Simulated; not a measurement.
Crystal: Mg5Se.

```
Se Mg
1.0
     5.42047   -1.72051    0.00000
     5.42047    1.72051    0.00000
    -2.39049    0.00000    7.55143
Se Mg
1 5
Cartesian
  4.6410 0.0000 5.3126
  1.4222 0.0000 5.0820
  9.2141 0.0000 3.4314
  6.4239 0.0000 2.2025
  3.4319 0.0000 0.7904
  -1.9870 0.0000 7.0939
```

The cell comes from a database or a generator and needn't be the stable form of this composition.

Base run:

| Quantity | Value |
| --- | --- |
| Program | unnamed code |
| Functional | PBE |
| Potentials or basis | built-in PAW |
| Cutoff | 420 eV |
| Density cutoff | 1680 eV |
| k mesh | 8 × 8 × 4 |
| Occupations | fermi-dirac, width 0.05 eV |
| Spin | no spin polarisation |

Its results: band gap on the k mesh none (metal or under the smearing width); pressure 0.0 GPa; largest force 0.054 eV/Å.

The run is repeated on the same cell with these changes: functional from PBE to r2SCAN; cutoff from 420 eV to 500 eV; density cutoff from 1680 eV to 2000 eV. What comes out?

Band gap on the k mesh none (metal or under the smearing width); pressure -0.8 GPa; largest force 0.172 eV/Å.

Caveats: the PAW data sets come from PBE, with cores solved anew for the run's functional, which leaves a small shift of forces and pressure (some runs).

Not every run made on this cell is shown here.

Wall-clock times with 6 atoms in the input: PBE single point, 15 s on 2 threads of AMD EPYC 7R43 (Zen 3); r2SCAN band structure, 1.8 min on 2 threads of Arm Neoverse V2. Each time covers all that its run computed. The hosts were shared, and the program was a development build.
